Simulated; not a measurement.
**Hf$_{3}$N$_{2}$: a faulty run and its cure**

The input below was meant for crystalline Hf$_{3}$N$_{2}$, with PBEsol, plane waves and PAW.

```yaml
crystal:
  lattice:
    - [1.5994260774, 0.9234290764, 7.7548432223]
    - [-1.5994260774, 0.9234290764, 7.7548432223]
    - [0.0, -1.8468581527, 7.7548432223]
  atoms:
    - { symbol: Hf, position: [0.77941866, 0.77941866, 0.77941866] }
    - { symbol: Hf, position: [0.22058134, 0.22058134, 0.22058134] }
    - { symbol: Hf, position: [0.0, 0.0, 0.0] }
    - { symbol: "N", position: [0.61191553, 0.61191553, 0.61191553] }
    - { symbol: "N", position: [0.38808447, 0.38808447, 0.38808447] }
basis:
  ecutwfc: 420
kpoints:
  mp_grid: { grid: [1, 1, 1] }
hamiltonian:
  xc: pbesol
scf:
  occupations: { method: gaussian, width: 0.1 }
output:
  forces: true
  stress: true
  eigenvalues: true
```

Command:

```bash
dft run input.yaml --threads 1 --pin off --max-ram 2560MiB --backend cpu --events-out ev --progress --plain --runs-dir out
```

The program printed (HF is the Harris–Foulkes energy, dr2 the density residual in eV):

```text
Pseudopotential: N, paw, valence charge 5, recommended cutoff 420 eV (normal)
Crystal: 5 atoms, lattice volume = 68.721 Å³
Basis set: ecut = 420 eV, 1351 PW (Γ), FFT grids on a1−a3, a2−a3, a3, exchange–correlation on 48×48×108 points (8 copies of the dense FFT grid, shifted against one another)
Bands: 53, of which v1, the nominal top of the filled ones, is band 44 counted from 1 (43 counted from 0)
Symmetry: 12 space group operations
Space group: R-3m (ITA 166), of the structure as read, at distance tolerance 4.1e-5 Å
k-points: 1
PAW frozen core: Hf, regenerated for the run's functional, and the local potential with it (the file was generated under x = pbe(κ = 0.804, μ = 0.2195), c = pbe(β = 0.0667))
PAW frozen core: N, regenerated for the run's functional, and the local potential with it (the file was generated under x = pbe(κ = 0.804, μ = 0.2195), c = pbe(β = 0.0667))
Initial density: superposition of atomic densities, corrected by the library's trained network
SCF iter   1: HF=-47550.991624 eV  Δρ=6.78e-2  dr2=3.32e0
SCF iter   2: HF=-47550.562273 eV  Δρ=3.74e-2  dr2=9.14e-1
SCF iter   3: HF=-47550.430833 eV  Δρ=8.23e-3  dr2=4.60e-2
SCF iter   4: HF=-47550.432672 eV  Δρ=3.96e-3  dr2=7.59e-3
   ...
automatic band count: iteration 5 solves 51 bands in place of 53: the levels show a gap, and the empty bands left out lie too high to hold charge; the band table lists the bands solved (type scf.n_extra_bands for more)
SCF iter   7: HF=-47550.422576 eV  Δρ=6.86e-5  dr2=2.01e-6
SCF iter   8: HF=-47550.422577 eV  Δρ=3.23e-5  dr2=6.79e-7
SCF iter   9: F=-47550.422576 eV  HF=-47550.422576 eV  Δρ=1.32e-5  dr2=9.20e-8
SCF 1 converged in 9 iterations: F = -47550.422576 eV  dr2 = 9.20e-8
SCF converged after 9 iterations
Free energy (F): -47550.422576 eV
E sigma→0 (E₀):  -47550.421571 eV
Entropy (-TS):   -0.002009 eV (-0.402 meV/atom)
Fermi energy:    22.752614 eV
--- Forces (eV/Å), atoms counted from 1 ---
  atom   1  Hf     0.00000000    -0.00000000    -3.89385316
  atom   2  Hf     0.00000000     0.00000000     3.89385316
  atom   3  Hf     0.00000000     0.00000000     0.00000000
  atom   4  N      0.00000000     0.00000000     1.85564341
  atom   5  N      0.00000000    -0.00000000    -1.85564341
--- Stress (GPa, compression-positive) ---
       24.973169      -0.000000       0.000000
       -0.000000      24.973169      -0.000000
        0.000000      -0.000000      21.255034
  P = ⅓ Tr σ = 23.7338 GPa (237.338 kbar)
```

Question: The run finished without an error. What is wrong all the same?

Answer: The fault is one k-point for a metal. One point can't sample a Fermi surface. The cure is a converged mesh.

Fix:

```diff
 kpoints:
-  mp_grid: { grid: [1, 1, 1] }
+  mp_grid: { grid: [12, 12, 12] }
```

Result of the mended run: a pressure of -2.17 GPa, a largest force of 0.234 eV/Å, no gap. The faulty run's energy lay 1.69 eV per atom higher.

Time of the mended run: 25 s on 1 thread of Oxide Virtual Turin-like Processor (Zen 5) (shared host), peak memory 0.74 GiB.